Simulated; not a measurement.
Stationary points along a deformation path in CaC$_{2}$

Level of theory: DFT PBE, scalar-relativistic, plane waves, PAW. Settings: plane waves to 420 eV, k-mesh 12×12×12 (Γ-centred), Gaussian smearing 0.05 eV. No spin polarisation. Energies are free energies at this smearing, counted from the undisturbed cell; pressure is positive in compression.

Reference structure (as given, not relaxed at this level; it stands at 1.0 GPa, and it needn't be the usual structure):

```
Ca C
1.0
    -1.93430    1.93430    3.20211
     1.93430   -1.93430    3.20211
     1.93430    1.93430   -3.20211
Ca C
1 2
Direct
  0.00000 0.00000 0.00000
  0.59789 0.59789 0.00000
  0.40211 0.40211 0.00000
```

At fixed volume and fractional coordinates, lengths along (0.000, 0.000, 1.000) are scaled against those across it; ρ is that ratio over its starting value. V = 15.974 Å³/atom. Δσ is the stress along the axis less the mean stress across it (compression positive).

| ρ | ΔE (meV/atom) | Δσ (GPa) | space group |
| --- | --- | --- | --- |
| 0.800 | 865.9 | 129.84 | I4/mmm |
| 0.850 | 432.9 | 86.24 | I4/mmm |
| 0.920 | 107.2 | 39.39 | I4/mmm |
| 0.960 | 26.0 | 18.51 | I4/mmm |
| 1.000 | 0.0 | 1.06 | I4/mmm |
| 1.050 | 26.3 | -16.73 | I4/mmm |
| 1.100 | 100.5 | -30.88 | I4/mmm |
| 1.200 | 341.2 | -51.09 | I4/mmm |
| 1.300 | 649.3 | -63.96 | I4/mmm |

Problem. How does the stress give the slope of the energy, and where is the energy stationary?

Solution. Along the path d ln(length) is 2/3 d ln ρ on the axis and −1/3 d ln ρ across it, so dE/d ln ρ = −(2/3) V Δσ: the energy falls with ρ where Δσ is positive. Δσ vanishes or changes sign between ρ = 1.000 and 1.050, a minimum (near 1.00 by linear interpolation). Pairs of stationary points between two samples would go unseen, and could change a minimum read from distant neighbours into a maximum.

Problem. Integrate that slope from ρ = 1 to 1.200 by the trapezoid rule.

Solution. With V/N in Å³ and 1 eV/Å³ = 160.2 GPa the slopes at ρ = 1.000, 1.050, 1.100, 1.200 are -71, 1112, 2053, 3396 meV/atom per unit of ln ρ. The steps add 25.4 + 73.6 + 237.1 = 336.1 meV/atom, against 341.2 from the energies; the trapezoid rule misses the curvature of the slope within each step.

Forces appear on the atoms along this scan, and letting them relax would lower the energy and soften the response. The gap closes along the scan, which can put kinks into the curve.

Cost: 9 of the runs behind this (PBE single point; inputs of 3 atoms) needed 6.1 to 8.5 s of wall time each (median 6.8 s), on one thread (processor not recorded). Launch command: `dft run input.yaml --threads 1 --pin off --max-ram 1228MiB --backend cpu --events-out ev --progress --plain --runs-dir out`. The program was a development build.
